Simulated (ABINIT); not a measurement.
# HgS (Fm-3m) in ABINIT: single point with PBE

Aim: the single point of HgS with PBE.

All numbers are computed with ABINIT 10.8.3 (patched build); they aren't measurements. Logs are shortened: lines on timing, memory, paths and dates and some standing lists are left out, and cuts for length are marked. The log counts tension as positive stress, the text compression.

## Step 1: The crystal as given

Symmetry: Fm-3m, No. 225, cubic system. Conventional cell: a = 5.582 Å, b = 5.582 Å, c = 5.582 Å, α = 90.00°, β = 90.00°, γ = 90.00°. Around Hg (site symmetry m-3m) lie 6 S at 2.79 Å. S (site symmetry m-3m) is surrounded by 6 Hg at 2.79 Å.

Measurements of this composition are mostly on another form, of space group No. 152.

## Step 2: Single point, PBE

run.abi reads:

```
pp_dirpath "./"
pseudos "Hg.GGA_PBE-JTH.xml, S.GGA_PBE-JTH.xml"

acell 3*1.0
rprim
     0.0000000000     5.2737815282     5.2737815282
     5.2737815282     0.0000000000     5.2737815282
     5.2737815282     5.2737815282     0.0000000000
ntypat 2
znucl 80 16
natom 2
typat 1 2
xcart
     0.0000000000     0.0000000000     0.0000000000
     2.7907650000     2.7907650000     2.7907650000 Angstrom

ecut 20.0
pawecutdg 40.0

kptopt 1
ngkpt 6 6 6
nshiftk 1
shiftk 0.0 0.0 0.0

ixc 11

nband 13
occopt 3
tsmear 0.00183747

nstep 100
tolvrs 1.0e-9

iomode 3
prtwf 0
prtden 0
prteig 0
prtebands 0
enunit 2
```

Potentials or basis: JTH PAW PBE v2.0.

On the command line:

```sh
> abinit run.abi > log 2>&1
```

run.abo:

```text
.Version 10.8.3 of ABINIT
 Symmetries : space group Fm -3 m (#225); Bravais cF (face-center cubic)
================================================================================
 Values of the parameters that define the memory need of the present run
     intxc =       0    ionmov =       0      iscf =      17    lmnmax =      18
     lnmax =       6     mgfft =      30  mpssoang =       3    mqgrid =    3001
     natom =       2  nloc_mem =       2    nspden =       1   nspinor =       1
    nsppol =       1      nsym =      48    n1xccc =       1    ntypat =       2
    occopt =       3   xclevel =       2
       mpw =        1272          nfft =       27000          nkpt =          16
 PAW method is used; the additional fine FFT grid is defined by:
   mgfftf=        45    nfftf =     91125
================================================================================
================================================================================

--------------------------------------------------------------------------------
------------- Echo of variables that govern the present computation ------------
--------------------------------------------------------------------------------
 -outvars: echo values of preprocessed input variables --------
            acell      1.0000000000E+00  1.0000000000E+00  1.0000000000E+00 Bohr
              amu      2.00590000E+02  3.20660000E+01
             ecut      2.00000000E+01 Hartree
           enunit           2
              ixc          11
         kptrlatt        6    0    0      0    6    0      0    0    6
          kptrlen      4.47495202E+01
            natom           2
            nband          13
            ngfft          30      30      30
          ngfftdg          45      45      45
             nkpt          16
            nstep         100
             nsym          48
           ntypat           2
           occopt           3
        pawecutdg      4.00000000E+01 Hartree
         pawxcdev           0
           prtden           0
        prtebands           0
           prteig           0
            prtwf           0
            rprim      0.0000000000E+00  5.2737815282E+00  5.2737815282E+00
                       5.2737815282E+00  0.0000000000E+00  5.2737815282E+00
                       5.2737815282E+00  5.2737815282E+00  0.0000000000E+00
          spgroup         225
           tolvrs      1.00000000E-09
           tsmear      1.83747000E-03 Hartree
            typat      1  2
           useylm           1
           xangst      0.0000000000E+00  0.0000000000E+00  0.0000000000E+00
                       2.7907649981E+00  2.7907649981E+00  2.7907649981E+00
            xcart      0.0000000000E+00  0.0000000000E+00  0.0000000000E+00
                       5.2737815282E+00  5.2737815282E+00  5.2737815282E+00
             xred      0.0000000000E+00  0.0000000000E+00  0.0000000000E+00
                       5.0000000000E-01  5.0000000000E-01  5.0000000000E-01
            znucl       80.00000   16.00000

================================================================================

 chkinp: Checking input parameters for consistency.

================================================================================
== DATASET  1 ==================================================================

--- !DatasetInfo
iteration_state: {dtset: 1, }
dimensions: {natom: 2, nkpt: 16, mband: 13, nsppol: 1, nspinor: 1, nspden: 1, mpw: 1272, }
cutoff_energies: {ecut:  20.0, pawecutdg:  40.0, }
electrons: {nelect:   1.80000000E+01, charge:   0.00000000E+00, occopt:   3.00000000E+00, tsmear:   1.83747000E-03, }
meta: {optdriver: 0, ionmov: 0, optcell: 0, iscf: 17, paral_kgb: 0, }
...

 Exchange-correlation functional for the present dataset will be:
  GGA: Perdew-Burke-Ernzerhof functional - ixc=11
  J.P.Perdew, K.Burke, M.Ernzerhof, PRL 77, 3865 (1996)

 Real(R)+Recip(G) space primitive vectors, cartesian coordinates (Bohr,Bohr^-1):
 R(1)=  0.0000000  5.2737815  5.2737815  G(1)= -0.0948086  0.0948086  0.0948086
 R(2)=  5.2737815  0.0000000  5.2737815  G(2)=  0.0948086 -0.0948086  0.0948086
 R(3)=  5.2737815  5.2737815  0.0000000  G(3)=  0.0948086  0.0948086 -0.0948086
 Unit cell volume ucvol=  2.9335696E+02 bohr^3
 Angles (23,13,12)=  6.00000000E+01  6.00000000E+01  6.00000000E+01 degrees

 Coarse grid specifications (used for wave-functions):

 getcut: wavevector=  0.0000  0.0000  0.0000  ngfft=  30  30  30
         ecut(hartree)=     20.000   => boxcut(ratio)=   2.00026

 Fine grid specifications (used for densities):

 getcut: wavevector=  0.0000  0.0000  0.0000  ngfft=  45  45  45
         ecut(hartree)=     40.000   => boxcut(ratio)=   2.07215

[... 55 lines left out ...]
  sigma(1 1)=  6.45022934E-06  sigma(3 2)=  0.00000000E+00
  sigma(2 2)=  6.45022934E-06  sigma(3 1)=  0.00000000E+00
  sigma(3 3)=  6.45022934E-06  sigma(2 1)=  0.00000000E+00

--- !ResultsGS
iteration_state: {dtset: 1, }
comment   : Summary of ground state results
lattice_vectors:
- [  0.0000000,   5.2737815,   5.2737815, ]
- [  5.2737815,   0.0000000,   5.2737815, ]
- [  5.2737815,   5.2737815,   0.0000000, ]
lattice_lengths: [   7.45825,    7.45825,    7.45825, ]
lattice_angles: [ 60.000,  60.000,  60.000, ] # degrees, (23, 13, 12)
lattice_volume:   2.9335696E+02
convergence: {deltae:  1.265E-11, res2:  1.553E-10, residm:  1.432E-08, diffor: null, }
etotal    :  -5.25401514E+01
entropy   :   0.00000000E+00
fermie    :   1.67495911E-01
cartesian_stress_tensor: # hartree/bohr^3
- [  6.45022934E-06,   0.00000000E+00,   0.00000000E+00, ]
- [  0.00000000E+00,   6.45022934E-06,   0.00000000E+00, ]
- [  0.00000000E+00,   0.00000000E+00,   6.45022934E-06, ]
pressure_GPa:  -1.8977E-01
xred      :
- [  0.0000E+00,   0.0000E+00,   0.0000E+00, Hg]
- [  5.0000E-01,   5.0000E-01,   5.0000E-01,  S]
cartesian_forces: # hartree/bohr
- [ -0.00000000E+00,  -0.00000000E+00,  -0.00000000E+00, ]
- [ -0.00000000E+00,  -0.00000000E+00,  -0.00000000E+00, ]
force_length_stats: {min:   0.00000000E+00, max:   0.00000000E+00, mean:   0.00000000E+00, }
...

 Integrated electronic density in atomic spheres:
 ------------------------------------------------
 Atom  Sphere_radius  Integrated_density
    1        2.40020          9.86263230
    2        1.90380          3.49246574

================================================================================

 ----iterations are completed or convergence reached----

 Mean square residual over all n,k,spin=   69.321E-12; max=  14.323E-09
 reduced coordinates (array xred) for    2 atoms
       0.000000000000      0.000000000000      0.000000000000
       0.500000000000      0.500000000000      0.500000000000
 rms dE/dt=  0.0000E+00; max dE/dt=  0.0000E+00; dE/dt below (all hartree)
    1       0.000000000000      0.000000000000      0.000000000000
    2       0.000000000000      0.000000000000      0.000000000000

 cartesian coordinates (angstrom) at end:
    1      0.00000000000000     0.00000000000000     0.00000000000000
    2      2.79076499811135     2.79076499811135     2.79076499811135

 cartesian forces (hartree/bohr) at end:
    1     -0.00000000000000    -0.00000000000000    -0.00000000000000
    2     -0.00000000000000    -0.00000000000000    -0.00000000000000
 frms,max,avg= 0.0000000E+00 0.0000000E+00   0.000E+00  0.000E+00  0.000E+00 h/b

 cartesian forces (eV/Angstrom) at end:
    1     -0.00000000000000    -0.00000000000000    -0.00000000000000
    2     -0.00000000000000    -0.00000000000000    -0.00000000000000
 frms,max,avg= 0.0000000E+00 0.0000000E+00   0.000E+00  0.000E+00  0.000E+00 e/A
 length scales=  1.000000000000  1.000000000000  1.000000000000 bohr
              =  0.529177210544  0.529177210544  0.529177210544 angstroms
 Fermi (or HOMO) energy (hartree) =   0.16750   Average Vxc (hartree)=  -0.37100
 Eigenvalues (hartree) for nkpt=  16  k points:
 kpt#   1, nband= 13, wtk=  0.00463, kpt=  0.0000  0.0000  0.0000 (reduced coord)
  -0.31826   -0.06324   -0.06324   -0.06324   -0.06293   -0.06293    0.12020    0.12020
   0.12020    0.13127    0.51527    0.51527    0.51527
      occupation numbers for kpt#   1
   2.00000    2.00000    2.00000    2.00000    2.00000    2.00000    2.00000    2.00000
   2.00000    2.00000    0.00000    0.00000    0.00000
 prteigrs : prtvol=0 or 1, do not print more k-points.

 Fermi (or HOMO) energy (eV) =   4.55780   Average Vxc (eV)= -10.09551
 Eigenvalues (   eV  ) for nkpt=  16  k points:
 kpt#   1, nband= 13, wtk=  0.00463, kpt=  0.0000  0.0000  0.0000 (reduced coord)
  -8.66038   -1.72086   -1.72086   -1.72086   -1.71248   -1.71248    3.27083    3.27083
   3.27083    3.57190   14.02130   14.02130   14.02130
 prteigrs : prtvol=0 or 1, do not print more k-points.

--- !EnergyTerms
iteration_state     : {dtset: 1, }
comment             : Components of total free energy in Hartree
kinetic             :  1.50136845839307E+01
hartree             :  8.87363926927144E+00
xc                  : -6.88015515158006E+00
Ewald energy        : -4.65603620242186E+01
psp_core            :  2.82295649861088E+00
local_psp           : -2.78378376339051E+01
PAW spherical_terms :  2.02842255181691E+00
internal            : -5.25396519060738E+01
'-kT*entropy'       : -5.13580996851560E-04
total_energy        : -5.25401654870706E+01
total_energy_eV     : -1.42969073649644E+03
...

--- !EnergyTermsDC
iteration_state     : {dtset: 1, }
comment             : '"Double-counting" decomposition of free energy'
band_energy         : -7.55564468351541E-01
Ewald energy        : -4.65603620242186E+01
psp_core            :  2.82295649861088E+00
xc_dc               : -8.09387899315042E+00
PAW spherical_terms :  4.72112116937993E-02
internal            : -5.25396377754159E+01
'-kT*entropy'       : -5.13580996851560E-04
total_energy_dc     : -5.25401513564127E+01
total_energy_dc_eV  : -1.42969035198165E+03
...

--- !EnergyTermsWithPAWCore
iteration_state     : {dtset: 1, }
comment             : 'Components of total free energy, including PAW core contributions'
Total energy        : -2.00219108979315E+04
Total energy DC     : -2.00219108838008E+04
Total energy (eV)   : -5.44823950826230E+05
Total energy DC (eV): -5.44823950441716E+05
...

 Cartesian components of stress tensor (hartree/bohr^3)
  sigma(1 1)=  6.45022934E-06  sigma(3 2)=  0.00000000E+00
  sigma(2 2)=  6.45022934E-06  sigma(3 1)=  0.00000000E+00
  sigma(3 3)=  6.45022934E-06  sigma(2 1)=  0.00000000E+00

-Cartesian components of stress tensor (GPa)         [Pressure= -1.8977E-01 GPa]
- sigma(1 1)=  1.89772299E-01  sigma(3 2)=  0.00000000E+00
- sigma(2 2)=  1.89772299E-01  sigma(3 1)=  0.00000000E+00
- sigma(3 3)=  1.89772299E-01  sigma(2 1)=  0.00000000E+00

== END DATASET(S) ==============================================================
================================================================================

 -outvars: echo values of variables after computation  --------
            acell      1.0000000000E+00  1.0000000000E+00  1.0000000000E+00 Bohr
           etotal     -5.2540151356E+01
            fcart     -0.0000000000E+00 -0.0000000000E+00 -0.0000000000E+00
                      -0.0000000000E+00 -0.0000000000E+00 -0.0000000000E+00
            rprim      0.0000000000E+00  5.2737815282E+00  5.2737815282E+00
                       5.2737815282E+00  0.0000000000E+00  5.2737815282E+00
                       5.2737815282E+00  5.2737815282E+00  0.0000000000E+00
           strten      6.4502293396E-06  6.4502293396E-06  6.4502293396E-06
                       0.0000000000E+00  0.0000000000E+00  0.0000000000E+00
           xangst      0.0000000000E+00  0.0000000000E+00  0.0000000000E+00
                       2.7907649981E+00  2.7907649981E+00  2.7907649981E+00
             xred      0.0000000000E+00  0.0000000000E+00  0.0000000000E+00
                       5.0000000000E-01  5.0000000000E-01  5.0000000000E-01
 Calculation completed.
```

Run time: 29 s. Hardware: 1 thread of Arm Neoverse N1, shared host; peak memory 0.11 GiB.

What came out:

```yaml
Free_energy: -1429.6904 eV
Pressure: -0.2 GPa
Band_gap_on_the_k_mesh: none (metal or under the smearing width)
Valence_electrons_inside_the_program's_atomic_spheres: Hg 9.86; S 3.49
```

The run has no spin-orbit coupling, so splittings on Hg are missing.
